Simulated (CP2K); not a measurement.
Crystal: BW.

```
W B
1.0
     4.52618    0.00000    0.00000
    -3.42182    2.96268    0.00000
     0.00000    0.00000    3.09513
W B
2 2
Direct
  0.14461 0.85539 0.25000
  0.85539 0.14461 0.75000
  0.43898 0.56102 0.25000
  0.56102 0.43898 0.75000
```

The cell comes from a database or a generator and needn't be the stable form of this composition.

Base run:

* Program: CP2K 2026.2
* Functional: PBEsol
* Potentials or basis: POTENTIAL_UZH W GTH-PBE-q14, B GTH-PBE-q3; TZVP-MOLOPT-PBE-GTH basis
* Density cutoff: 6123 eV
* k mesh: 9 × 9 × 9
* Occupations: fermi-dirac, width 0.1 eV
* Spin: no spin polarisation

Its results: band gap on the k mesh none (metal or under the smearing width); pressure -4.3 GPa; largest force 0.072 eV/Å.

**Question.** The run is repeated on the same cell with these changes: functional from PBEsol to PBE; ngrids from 5 to 4. What comes out?

**Answer.** Band gap on the k mesh none (metal or under the smearing width); pressure 1.3 GPa; largest force 0.017 eV/Å.

Caveats: spin-orbit coupling is left out, which moves the levels of the heavy elements; the basis of atomic orbitals isn't converged, which shifts pressures, moduli and gaps; the potentials were made for another functional, which shifts forces and pressure (some runs).

Wall times with 4 atoms in the input: PBE band structure, 3.6 min; PBEsol band structure, 3.6 min. They ran on one thread of Arm Neoverse V1. Launch command: `OMP_NUM_THREADS=1 cp2k.psmp -i bw_bands.inp -o bw_bands.out`. The times give a sense of scale, and aren't a controlled comparison. The hosts were shared with other jobs, which can slow a run.
